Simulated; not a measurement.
The system is ZrO2.

```
CELL_PARAMETERS angstrom
5.42060 0.00000 0.00000
-1.93807 5.06841 0.00000
-1.70992 -2.48582 4.88659
ATOMIC_POSITIONS crystal
Zr 0.50000 0.00000 0.00000
Zr 0.68254 0.81711 0.49966
Zr 0.31746 0.18289 0.50034
O 0.32644 0.82661 0.23045
O 0.87397 0.03165 0.28554
O 0.46460 0.62533 0.71211
O 0.12603 0.96835 0.71446
O 0.53540 0.37467 0.28789
O 0.67356 0.17339 0.76955
```

The cell comes from a database or a generator and needn't be the stable form of this composition.

Base run:

| Item | Value |
| --- | --- |
| Program | unnamed code |
| Functional | r2SCAN |
| Potentials or basis | built-in PAW |
| Cutoff | 500 eV (not typed: the program's choice for these potentials) |
| k mesh | 5 × 5 × 5 |
| Occupations | fermi-dirac, width 0.05 eV |
| Spin | no spin polarisation |
| Hubbard terms | Zr d U = 8 eV |

Its results: band gap on the k mesh 5.67 eV, direct; pressure 8.0 GPa; largest force 0.294 eV/Å.

**Question.** The run is repeated on the same cell with these changes: hubbard terms from Zr d U = 8 eV to none; hubbard projectors from ortho-atomic (the default) to none. What comes out?

**Answer.** Band gap on the k mesh 4.62 eV, indirect (least direct gap 5.00 eV); pressure -0.2 GPa; largest force 0.024 eV/Å.

The U term pushes filled and empty states of the shell apart.

Caveats: the PAW data sets come from PBE, with cores solved anew for the run's functional, which leaves a small shift of forces and pressure; odd divisions of the mesh miss points on the zone boundary, where band edges often lie, so the gap on the mesh can be too wide (some runs); the density of states is complete only up to the lowest level of the last band computed (some runs).

A k mesh can miss the band edges.

Of two timed runs behind this (inputs of 9 atoms), the shorter took 26 s of wall time and the longer 64 s, on 4 threads of Arm Neoverse N1 or Arm Neoverse V1. Of these: r2SCAN band structure, 26 s. Launch command: `dft run input.yaml --threads 4 --pin off --max-ram 11264MiB --backend cpu --events-out ev --progress --plain --runs-dir out`. The hosts were shared, so the times are rough. The program was a development build.
